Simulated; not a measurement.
Li2HfN2 (P-3m1) from a database of computed structures, relaxed with r2SCAN. Space group P-3m1 (No. 164), trigonal; a = 3.244 Å, c = 5.423 Å in the conventional setting, 9.88 Å³ an atom. Li is surrounded by 4 N at 2.07–2.14 Å; Hf is surrounded by 6 N at 2.23 Å; N is surrounded by 4 Li at 2.07–2.14 Å and 3 Hf at 2.23 Å.

The axes x, y and z are those of this cell:
```yaml
crystal:
  lattice:
    - [3.24381, 0.00000, 0.00000]
    - [-1.62190, 2.80922, 0.00000]
    - [0.00000, 0.00000, 5.42288]
  atoms:
    - { symbol: Li, position: [0.66667, 0.33333, 0.38347] }
    - { symbol: Li, position: [0.33333, 0.66667, 0.61653] }
    - { symbol: Hf, position: [0.00000, 0.00000, 0.00000] }
    - { symbol: N, position: [0.66667, 0.33333, 0.77842] }
    - { symbol: N, position: [0.33333, 0.66667, 0.22158] }
```

Unstrained: PBE gives an indirect gap of 1.869 eV, from Γ to L; the least direct gap is 2.687 eV at L. r2SCAN gives an indirect gap of 2.266 eV, from Γ to L; the least direct gap is 3.116 eV at L. The HSE06 gap is indirect, 2.932 eV (Γ to L), below the direct gap of 3.861 eV at L. Meshes: PBE 12×12×6, r2SCAN 12×12×6, HSE06 6×6×4. Strains are changes of length per length. After each strain the atoms were relaxed again with r2SCAN within the symmetry that the strain leaves, so tilts or polar shifts that break it weren't tested; points keep the names that they have in the unstrained zone. (Simulation; spin polarisation is off.)

(1) For epitaxial +5.21 % in the xy plane, how far does the free direction move, and what happens to the gap?

(2) Apply uniaxial -3.7 % along z, other directions held. How far does the gap move, against the unstrained cell?

(3) Apply uniaxial +5.25 % along x, other directions held. How far does the gap move, against the unstrained cell?

(4) Order the strained cells by their HSE06 gap, smallest first.
A. uniaxial -3.7 % along z, other directions held
B. uniaxial +5.25 % along x, other directions held
C. epitaxial +5.21 % in the xy plane

Answers

(1) The normal strain at zero normal stress is -2.60 %, 0.50 of the in-plane strain with the sign turned. PBE: the gap goes from 1.869 to 2.136 eV (+0.267 eV); the edges go from Γ → L to Γ → (0, 0.396, -0.354); with r2SCAN the top three valence levels at Γ, grouped 2+1 from the top over 394 meV, become 2+1 over 137 meV. r2SCAN: the gap goes from 2.266 to 2.541 eV (+0.275 eV); the edges go from Γ → L to Γ → (0, 0.417, -1/3). HSE06: the gap goes from 2.932 to 3.171 eV (+0.239 eV); the edges go from Γ → L to Γ → (0, 0.396, -0.354).

(2) PBE: the gap goes from 1.869 to 1.989 eV (+0.120 eV); with r2SCAN the top three valence levels at Γ, grouped 2+1 from the top over 394 meV, become 2+1 over 290 meV. r2SCAN: the gap goes from 2.266 to 2.394 eV (+0.128 eV). HSE06: the gap goes from 2.932 to 3.067 eV (+0.135 eV). The r2SCAN energy rises by 10.7 meV an atom.

(3) PBE: the gap goes from 1.869 to 1.811 eV (-0.058 eV); the edges go from Γ → L to Γ → (0, 0.458, -0.312); with r2SCAN the top three valence levels at Γ, grouped 2+1 from the top over 394 meV, become 1+1+1 over 404 meV. r2SCAN: the gap goes from 2.266 to 2.194 eV (-0.072 eV); the edges move from Γ → L to Γ → M [(0, -1/2, 0)]. HSE06: the gap goes from 2.932 to 2.855 eV (-0.077 eV); the edges go from Γ → L to Γ → (0, 0.458, -0.312). The r2SCAN energy rises by 29.9 meV an atom.

(4) B (2.85 eV), A (3.07 eV), C (3.17 eV).

No spin-orbit coupling is included; it can move band edges with weight on the heavy atoms by tenths of an eV.

Where an edge lies off the special points, it is a point of the mesh or the k point where a search put PBE's edge or least direct gap, reused for the other functionals, whose own edges may lie a little apart.

The meshes of the hybrids are coarse, so their gaps aren't converged to the digits shown.

The splittings at Γ are without spin-orbit coupling, which regroups them where it is of like size or larger.

Wall times with 5 atoms in the input: PBE single point (4 runs), 2.4 to 5.3 s each; r2SCAN single point (4 runs), 5.1 to 13 s each; HSE06 single point (4 runs), 51 to 76 s each. They ran on 4 threads of Arm Neoverse V1. Launch command: `dft run input.yaml --threads 4 --pin off --max-ram 4608MiB --backend cpu --events-out ev --progress --plain --runs-dir out`. Each time covers all that its run computed. The hosts were shared, so the times are rough. The program was a development build.
